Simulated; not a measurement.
# CsBr: a listed cell, distorted in several ways, part 2 of 2

A set of self-consistent runs on CsBr under moves of single atoms, random distortions, swapped elements, distortions that keep the symmetry, to map its energy surface near the listed cell.

DFT PBEsol, scalar-relativistic, plane waves, PAW. Earlier steps stand in the parts before.

### Step 6. One element swapped, cell strained: Br → I

The COD entry's cell or inner coordinates are ideal or old and differ from later refinements, so a difference from it is no clean test against experiment.

Contents of input.yaml:

```yaml
crystal:
  lattice:
    - [4.5964665127, 0.0, 0.0]
    - [0.0, 4.5964665127, 0.0]
    - [0.0, 0.0, 4.5964665127]
  atoms:
    - { symbol: Cs, position: [0.0, 0.0, 0.0] }
    - { symbol: I, position: [0.5, 0.5, 0.5] }
basis:
  ecutwfc: 420
kpoints:
  mp_grid: { grid: [6, 6, 6] }
hamiltonian:
  xc: pbesol
scf:
  occupations: { method: gaussian, width: 0.02 }
output:
  forces: true
  stress: true
  eigenvalues: true
```

Run with:

```console
$ dft run input.yaml --threads 1 --pin off --max-ram 1331MiB --backend cpu --events-out ev --progress --plain --runs-dir out
```

The program printed (excerpt; [...] marks lines left out):

```text
Warning: RAYON_NUM_THREADS=1 ignored (pool sized by the plan → 1); use --threads N
[...]
Pseudopotentials: kind: paw
Pseudopotential: Cs, paw, valence charge 9, recommended cutoff 420 eV (normal), Cs.paw
Pseudopotential: I, paw, valence charge 17, recommended cutoff 420 eV (normal), I.paw
Functional definition: PBEsol
[...]
Crystal: 2 atoms, lattice volume = 97.112 Å³
Basis set: ecut = 420 eV, 1863 PW (Γ), exchange–correlation on 64×64×64 points (8 copies of the dense FFT grid, shifted against one another)
Bands: 17, of which v1, the nominal top of the filled ones, is band 13 counted from 1 (12 counted from 0)
Symmetry: 48 space group operations
Space group: Pm-3m (ITA 221), of the structure as read, at distance tolerance 4.6e-5 Å
k-points: 20 of 216
[...]
SCF iter   1: F=—  HF=-13021.160029 eV  |F-HF|=—  |Δ(HF+E_count)|=         —  Δρ=1.56e-3  dr2=2.89e-3  ethr=1.77e-3  ⟨swp⟩=9.2  Hψ=2057  notcnv=0
[...]
SCF iter   6: F=-13021.160951 eV  HF=-13021.160951 eV  |F-HF|=1.13e-9  |Δ(HF+E_count)|=   8.39e-8  Δρ=1.32e-6  dr2=1.73e-9  ethr=1.34e-10  ⟨swp⟩=4.2  Hψ=1648  notcnv=0
[...]
SCF converged after 6 iterations
Free energy (F): -13021.160951 eV
[...]
E sigma→0 (E₀):  -13021.160951 eV
Fermi energy:    5.517164 eV
[...]
--- Forces (eV/Å), atoms counted from 1 ---
  atom   1  Cs    -0.00000000     0.00000000     0.00000000
  atom   2  I      0.00000000     0.00000000    -0.00000000
[...]
--- Stress (GPa, compression-positive) ---
       -0.645147       0.000000       0.000000
       -0.000000      -0.645147       0.000000
        0.000000       0.000000      -0.645147
  P = ⅓ Tr σ = -0.6451 GPa (-6.451 kbar)
--- Band table (eV; the first three rows and the last of 20) ---
  k-point 0: bands = ["-39.1656", "-39.1656", "-39.1656", "-39.1643", "-39.1643", "-16.6813", "-6.9755", "-3.3634", "-3.3634", "-3.3634", "3.5988", "3.5988", "3.5988", "7.3449", "7.8191", "7.8191", "11.4153"]
[...]
```

It took 4.9 s on 1 thread of an x86-64 CPU, shared host; peak memory 0.38 GiB.

### Step 7. A change within the space group

What differs from the listed cell: strain xx, yy, zz, yz, xz, xy = +4.9, +4.9, +4.9, +0.0, +0.0, +0.0 %.

Contents of input.yaml:

```yaml
crystal:
  lattice:
    - [4.49682834, 0.0, 0.0]
    - [0.0, 4.49682834, 0.0]
    - [0.0, 0.0, 4.49682834]
  atoms:
    - { symbol: Cs, position: [0.0, 0.0, 0.0] }
    - { symbol: Br, position: [0.5, 0.5, 0.5] }
basis:
  ecutwfc: 420
kpoints:
  mp_grid: { grid: [6, 6, 6] }
hamiltonian:
  xc: pbesol
scf:
  occupations: { method: gaussian, width: 0.02 }
output:
  forces: true
  stress: true
  eigenvalues: true
```

Run with:

```console
$ dft run input.yaml --threads 1 --pin off --max-ram 1331MiB --backend cpu --events-out ev --progress --plain --runs-dir out
```

The program printed (excerpt; [...] marks lines left out):

```text
Warning: RAYON_NUM_THREADS=1 ignored (pool sized by the plan → 1); use --threads N
[...]
Pseudopotentials: kind: paw
Pseudopotential: Cs, paw, valence charge 9, recommended cutoff 420 eV (normal), Cs.paw
Pseudopotential: Br, paw, valence charge 7, recommended cutoff 420 eV (normal), Br.paw
Functional definition: PBEsol
[...]
Crystal: 2 atoms, lattice volume = 90.932 Å³
Basis set: ecut = 420 eV, 1791 PW (Γ), exchange–correlation on 64×64×64 points (8 copies of the dense FFT grid, shifted against one another)
Bands: 12, of which v1, the nominal top of the filled ones, is band 8 counted from 1 (7 counted from 0)
Symmetry: 48 space group operations
Space group: Pm-3m (ITA 221), of the structure as read, at distance tolerance 4.5e-5 Å
k-points: 20 of 216
[...]
SCF iter   1: F=—  HF=-8325.735393 eV  |F-HF|=—  |Δ(HF+E_count)|=         —  Δρ=1.44e-3  dr2=3.16e-3  ethr=1.77e-3  ⟨swp⟩=8.6  Hψ=1772  notcnv=0
[...]
SCF iter   6: F=-8325.735904 eV  HF=-8325.735904 eV  |F-HF|=6.37e-10  |Δ(HF+E_count)|=   6.93e-8  Δρ=1.18e-6  dr2=2.41e-9  ethr=4.27e-10  ⟨swp⟩=3.1  Hψ=1012  notcnv=0
[...]
SCF converged after 6 iterations
Free energy (F): -8325.735904 eV
[...]
E sigma→0 (E₀):  -8325.735904 eV
Fermi energy:    3.827666 eV
[...]
--- Forces (eV/Å), atoms counted from 1 ---
  atom   1  Cs     0.00000000    -0.00000000    -0.00000000
  atom   2  Br     0.00000000    -0.00000000    -0.00000000
[...]
--- Stress (GPa, compression-positive) ---
       -1.737948      -0.000000       0.000000
       -0.000000      -1.737948       0.000000
        0.000000       0.000000      -1.737948
  P = ⅓ Tr σ = -1.7379 GPa (-17.379 kbar)
--- Band table (eV; the first three rows and the last of 20) ---
  k-point 0: bands = ["-18.0962", "-10.3357", "-4.7175", "-4.7175", "-4.7175", "1.8661", "1.8661", "1.8661", "5.7504", "6.8268", "6.8268", "10.5407"]
[...]
```

Wall time 2.9 s (1 thread of an x86-64 CPU, shared host); peak memory 0.35 GiB.

### Step 8. Random moves and strain, cell strained

The change: strain xx, yy, zz, yz, xz, xy = +0.3, -1.3, +0.0, +0.3, +0.2, +0.3 %; atoms moved by 0.06 Å root mean square, at most 0.06 Å.

Contents of input.yaml:

```yaml
crystal:
  lattice:
    - [4.29937232, 0.01161506, 0.00690046]
    - [0.01161506, 4.22818186, 0.01144362]
    - [0.00690046, 0.01144362, 4.28552854]
  atoms:
    - { symbol: Cs, position: [0.0026131591, 0.0125921605, -0.0055319645] }
    - { symbol: Br, position: [0.4973868409, 0.4874078395, 0.5055319645] }
basis:
  ecutwfc: 420
kpoints:
  mp_grid: { grid: [6, 6, 6] }
hamiltonian:
  xc: pbesol
scf:
  occupations: { method: gaussian, width: 0.02 }
output:
  forces: true
  stress: true
  eigenvalues: true
```

Run with:

```console
$ dft run input.yaml --threads 1 --pin off --max-ram 1331MiB --backend cpu --events-out ev --progress --plain --runs-dir out
```

The program printed (excerpt; [...] marks lines left out):

```text
Warning: RAYON_NUM_THREADS=1 ignored (pool sized by the plan → 1); use --threads N
[...]
Pseudopotentials: kind: paw
Pseudopotential: Cs, paw, valence charge 9, recommended cutoff 420 eV (normal), Cs.paw
Pseudopotential: Br, paw, valence charge 7, recommended cutoff 420 eV (normal), Br.paw
Functional definition: PBEsol
[...]
Crystal: 2 atoms, lattice volume = 77.903 Å³
Basis set: ecut = 420 eV, 1525 PW (Γ), exchange–correlation on 60×60×60 points (8 copies of the dense FFT grid, shifted against one another)
Bands: 12, of which v1, the nominal top of the filled ones, is band 8 counted from 1 (7 counted from 0)
Symmetry: 1 space group operations
Space group: P1 (ITA 1), of the structure as read, at distance tolerance 4.3e-5 Å
k-points: 112 of 216 (time reversal used)
[...]
SCF iter   1: F=—  HF=-8325.823110 eV  |F-HF|=—  |Δ(HF+E_count)|=         —  Δρ=1.85e-3  dr2=4.52e-3  ethr=1.77e-3  ⟨swp⟩=8.2  Hψ=9725  notcnv=0
[...]
SCF iter   6: F=-8325.823124 eV  HF=-8325.823124 eV  |F-HF|=6.00e-11  |Δ(HF+E_count)|=   2.64e-8  Δρ=1.35e-6  dr2=1.80e-9  ethr=3.17e-10  ⟨swp⟩=3.2  Hψ=5832  notcnv=0
[...]
SCF converged after 6 iterations
Free energy (F): -8325.823124 eV
[...]
E sigma→0 (E₀):  -8325.823124 eV
Fermi energy:    5.271805 eV
[...]
--- Forces (eV/Å), atoms counted from 1 ---
  atom   1  Cs    -0.01595361    -0.08274701     0.04082656
  atom   2  Br     0.01595545     0.08274971    -0.04082754
[...]
--- Stress (GPa, compression-positive) ---
       -0.377346      -0.014839      -0.032636
       -0.014839      -0.022396      -0.084061
       -0.032636      -0.084061      -0.309681
  P = ⅓ Tr σ = -0.2365 GPa (-2.365 kbar)
--- Band table (eV; the first three rows and the last of 112) ---
  k-point 0: bands = ["-16.6521", "-9.3310", "-3.2377", "-3.2298", "-3.1960", "3.0453", "3.0559", "3.1014", "7.4422", "7.8557", "7.9199", "12.1270"]
[...]
```

Run time: 17 s. Hardware: 1 thread of an x86-64 CPU, shared host; peak memory 0.44 GiB.

### Step 9. A change within the space group

What differs from the listed cell: strain xx, yy, zz, yz, xz, xy = -3.5, -3.5, -3.5, +0.0, +0.0, +0.0 %.

Contents of input.yaml:

```yaml
crystal:
  lattice:
    - [4.13483278, 0.0, 0.0]
    - [0.0, 4.13483278, 0.0]
    - [0.0, 0.0, 4.13483278]
  atoms:
    - { symbol: Cs, position: [0.0, 0.0, 0.0] }
    - { symbol: Br, position: [0.5, 0.5, 0.5] }
basis:
  ecutwfc: 420
kpoints:
  mp_grid: { grid: [6, 6, 6] }
hamiltonian:
  xc: pbesol
scf:
  occupations: { method: gaussian, width: 0.02 }
output:
  forces: true
  stress: true
  eigenvalues: true
```

Run with:

```console
$ dft run input.yaml --threads 1 --pin off --max-ram 1331MiB --backend cpu --events-out ev --progress --plain --runs-dir out
```

The program printed (excerpt; [...] marks lines left out):

```text
Warning: RAYON_NUM_THREADS=1 ignored (pool sized by the plan → 1); use --threads N
[...]
Pseudopotentials: kind: paw
Pseudopotential: Cs, paw, valence charge 9, recommended cutoff 420 eV (normal), Cs.paw
Pseudopotential: Br, paw, valence charge 7, recommended cutoff 420 eV (normal), Br.paw
Functional definition: PBEsol
[...]
Crystal: 2 atoms, lattice volume = 70.693 Å³
Basis set: ecut = 420 eV, 1357 PW (Γ), exchange–correlation on 60×60×60 points (8 copies of the dense FFT grid, shifted against one another)
Bands: 12, of which v1, the nominal top of the filled ones, is band 8 counted from 1 (7 counted from 0)
Symmetry: 48 space group operations
Space group: Pm-3m (ITA 221), of the structure as read, at distance tolerance 4.1e-5 Å
k-points: 20 of 216
[...]
SCF iter   1: F=—  HF=-8325.807237 eV  |F-HF|=—  |Δ(HF+E_count)|=         —  Δρ=2.05e-3  dr2=4.81e-3  ethr=1.77e-3  ⟨swp⟩=7.5  Hψ=1693  notcnv=0
[...]
SCF iter   6: F=-8325.806878 eV  HF=-8325.806878 eV  |F-HF|=9.09e-12  |Δ(HF+E_count)|=   2.03e-8  Δρ=2.91e-7  dr2=3.99e-11  ethr=4.10e-11  ⟨swp⟩=3.0  Hψ=989  notcnv=0
[...]
SCF converged after 6 iterations
Free energy (F): -8325.806878 eV
[...]
E sigma→0 (E₀):  -8325.806878 eV
Fermi energy:    6.290624 eV
[...]
--- Forces (eV/Å), atoms counted from 1 ---
  atom   1  Cs    -0.00000000     0.00000000     0.00000000
  atom   2  Br     0.00000000    -0.00000000    -0.00000000
[...]
--- Stress (GPa, compression-positive) ---
        1.489671      -0.000000       0.000000
       -0.000000       1.489671       0.000000
        0.000000       0.000000       1.489671
  P = ⅓ Tr σ = 1.4897 GPa (14.897 kbar)
--- Band table (eV; the first three rows and the last of 20) ---
  k-point 0: bands = ["-15.6738", "-8.5875", "-2.1960", "-2.1960", "-2.1960", "3.9772", "3.9772", "3.9772", "8.6041", "8.6041", "8.7291", "13.3971"]
[...]
```

It took 3 s on 1 thread of an x86-64 CPU, shared host; peak memory 0.34 GiB.

### Step 10. Summary of results

What follows sums up all 2 parts.

| step | case | energy (meV/atom) | pressure (GPa) | largest force (eV/Å) | gap on the mesh (eV) |
| --- | --- | --- | --- | --- | --- |
| 2 | a single atom displaced | +0.0 | -0.3 | 0.11 | 4.34 |
| 3 | a distortion that keeps the symmetry | -4.7 | 0.4 | 0.00 | 4.54 |
| 4 | a single atom displaced | -2.6 | -0.4 | 0.07 | 4.34 |
| 6 | one element swapped, cell strained: Br → I | n/a | -0.6 | 0.00 | 3.66 |
| 7 | a change within the space group | +41.8 | -1.7 | 0.00 | 3.85 |
| 8 | random moves and strain, cell strained | -1.8 | -0.2 | 0.09 | 4.34 |
| 9 | a change within the space group | +6.3 | 1.5 | 0.00 | 4.63 |

Energies are counted from step 2, with the smearing taken to zero. Other atoms or functionals have another zero of energy (n/a). 

Among the distorted cells of the listed formula and level the largest force, 0.11 eV/Å, comes in step 2, shared by 2 atoms. Among the distorted cells of the listed formula and level the gap runs from 3.85 eV to 4.63 eV. These runs have no spin-orbit coupling; with I it would split and shift bands.

The gaps are Kohn-Sham values of a semilocal functional, not quasiparticle or optical gaps. Such gaps usually fall short of the measured ones; spin-orbit coupling, left out here, narrows gaps with I, so the two errors partly cancel.
